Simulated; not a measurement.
A plane-wave DFT run (scalar-relativistic PAW potentials unless the input names others): input and command.

```yaml
crystal:
  lattice:
    - [2.731756133, 0.0, 0.0]
    - [0.0, 4.4609390851, 0.0]
    - [0.0, 0.0, 25.3020975264]
  atoms:
    - { symbol: W, position: [0.3333333333, 0.5, 0.2964181129] }
    - { symbol: W, position: [0.6666666667, 0.0, 0.3473135846] }
    - { symbol: W, position: [0.0, 0.5, 0.3982090564] }
    - { symbol: W, position: [0.3333333333, 0.0, 0.4491045282] }
    - { symbol: W, position: [0.6666666667, 0.5, 0.5] }
    - { symbol: W, position: [0.0, 0.0, 0.5508954718] }
    - { symbol: W, position: [0.3333333333, 0.5, 0.6017909436] }
    - { symbol: W, position: [0.6666666667, 0.0, 0.6526864154] }
    - { symbol: W, position: [0.0, 0.5, 0.7035818871] }
basis:
  ecutwfc: 420
kpoints:
  mp_grid: { grid: [13, 8, 1] }
hamiltonian:
  xc: pbesol
scf:
  occupationss: { method: gaussian, width: 0.1 }
  max_iter: 80
output:
  forces: true
  eigenvalues: true
  stress: true
efield:
  axis: 3
  dipole_correction: true
  ramp_width: 0.04
```

```bash
dft run input.yaml --threads 2 --pin off --max-ram 5120MiB --backend cpu --events-out ev --progress --plain --runs-dir out
```

Will this input run?

The program refuses it, because of a misspelt key (the key scf.occupations typed as occupationss). With the key spelt rightly it is accepted.

Abridged log:
```
Error: YAML parse error: error: line 23 column 3: unknown field `occupationss`, expected one of max_iter, algorithm, n_extra_bands, self_checks, convergence, lower_state_search, omitted_lower_state_checks, lower_solution_reach, mixing, occupations, eigensolver, initial_density, exx
  --> <input>:23:3
   |
21 |   xc: pbesol
22 | scf:
23 |   occupationss: { method: gaussian, width: 0.1 }
   |   ^ unknown field `occupationss`, expected one of max_iter, algorithm, n_extra_bands, self_checks, convergence, lower_state_search, omitted_lower_state_checks, lower_solution_reach, mixing, occupations, eigensolver, initial_density, exx
24 |   max_iter: 80
25 | output:
   |
```